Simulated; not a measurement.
Debugging a scan of the Hubbard U of ZnSO4, space group F-43m (the Python package of the program (0.2.0)).

`plus_u_znso4.py`:
```python
"""DFT+U scan for ZnSO4."""

from dataclasses import dataclass

import dft as az
import numpy as np


@dataclass(frozen=True)
class RunConfig:
    functional: str = "pbesol"
    mesh: tuple[int, ...] = (6, 6, 6)
    smearing_width: float = 0.02


cfg = RunConfig()


def count_gap(report):
    # lowest empty less highest filled band, counting bands; zero where they overlap
    return max(report.get("gap_by_band_count_ev") or 0.0, 0.0)

lattice = az.Lattice.of(
    (0.0, 3.872804, 3.872804),
    (3.872804, 0.0, 3.872804),
    (3.872804, 3.872804, 0.0),
)
sites = [
    ("Zn", (0.25, 0.25, 0.25)),
    ("S", (0.0, 0.0, 0.0)),
    ("O", (0.67512, 0.108293, 0.108293)),
    ("O", (0.108293, 0.108293, 0.67512)),
    ("O", (0.108293, 0.108293, 0.108293)),
    ("O", (0.108293, 0.67512, 0.108293)),
]
xtal = az.Crystal(lattice=lattice)
for symbol, position in sites:
    xtal = xtal.atom(symbol, position)

calculation = (
    xtal.calculation()
    .functional(cfg.functional)
    .basis(-420)
    .kpoints(*cfg.mesh)
    .occupations(az.OccupationsMethod.COLD, width=cfg.smearing_width)
    .band_table()
)
rows = []
for u in [0.0, 1.5, 3.0, 4.5, 6.0]:
    r = calculation.hubbard("Zn", "d", u_eff=u).run(threads=1, pin="off").report
    shell = r["hubbard"]["n_scf"]
    rows.append((u, count_gap(r), sum(shell) / len(shell), r["n_iterations"]))
print("      U_eff eV  gap by band count eV  Zn d occupation (projector)      iterations")
for row in rows:
    print(f"{str(row[0]):>14s}  {row[1]:20.3f}  {row[2]:27.4f}  {row[3]:14d}")
print("eigenvalues of the first occupation matrix at the last U, by spin:")
for channel in r["hubbard"]["n_eig"][0]:
    print("  ", " ".join(f"{n:.3f}" for n in channel))
```

```console
$ python plus_u_znso4.py
Traceback (most recent call last):
  File "plus_u_znso4.py", line 50, in <module>
    r = calculation.hubbard("Zn", "d", u_eff=u).run(threads=1, pin="off").report
        ~~~~~~~~~~~~~~~~~~~~~~~~~~~~~~~~~~~~~~~~~~~^^^^^^^^^^^^^^^^^^^^^^
  ...
dft.RefusalError: invalid value for `basis.ecutwfc`: must be finite and > 0; got -420 eV
$ echo $?
1
```
(Library frames cut from the traceback.)

What is wrong, and how is it mended?

The fault: the cutoff is negative. Mended:

```diff
--- before
+++ after
@@ -11,2 +11,3 @@
     functional: str = "pbesol"
+    cutoff: int = 420
     mesh: tuple[int, ...] = (6, 6, 6)
@@ -42,3 +43,3 @@
     .functional(cfg.functional)
-    .basis(-420)
+    .basis(cfg.cutoff)
     .kpoints(*cfg.mesh)
```

After the fix:

`python plus_u_znso4.py` gives:
```text
DeckWarning: the atoms were moved onto the symmetric positions of the space group found under crystal.symmetry.tolerance 1.0e-5 (fractional; no operation is sought that the atoms, as they stand in a round, miss by more than twice it, and no atom is moved by as much as it), and the run uses the moved positions. Before a round's move an operation carried an atom to 3.65e-6 Å from where it should land, the largest such distance. Atom 2 (counting from 0) moved farthest, by 3.35e-6 Å; the longest [...]
      U_eff eV  gap by band count eV  Zn d occupation (projector)      iterations
           0.0                 4.715                       9.9654               9
           1.5                 4.718                       9.9680               9
           3.0                 4.721                       9.9704               9
           4.5                 4.723                       9.9724               9
           6.0                 4.726                       9.9743               9
eigenvalues of the first occupation matrix at the last U, by spin:
   0.996 0.996 0.996 0.999 0.999
```
(Warnings from the package without file and line, shortened.)

Semilocal gaps usually lie well under measured ones. In a crystal with a gap the Fermi level's place inside it depends on smearing and mesh. This cell is a computed structure, which may not be the phase found in nature. Gaps and levels are Kohn-Sham values on a finite set of k-points. Shell occupations and the effect of U depend on the projectors; a run with no .spin step is spin-unpolarised, and each U may end in a state that isn't the lowest. Finished in 24 s on 1 thread of Arm Neoverse V2, with other jobs on the host, peak memory 0.42 GiB.
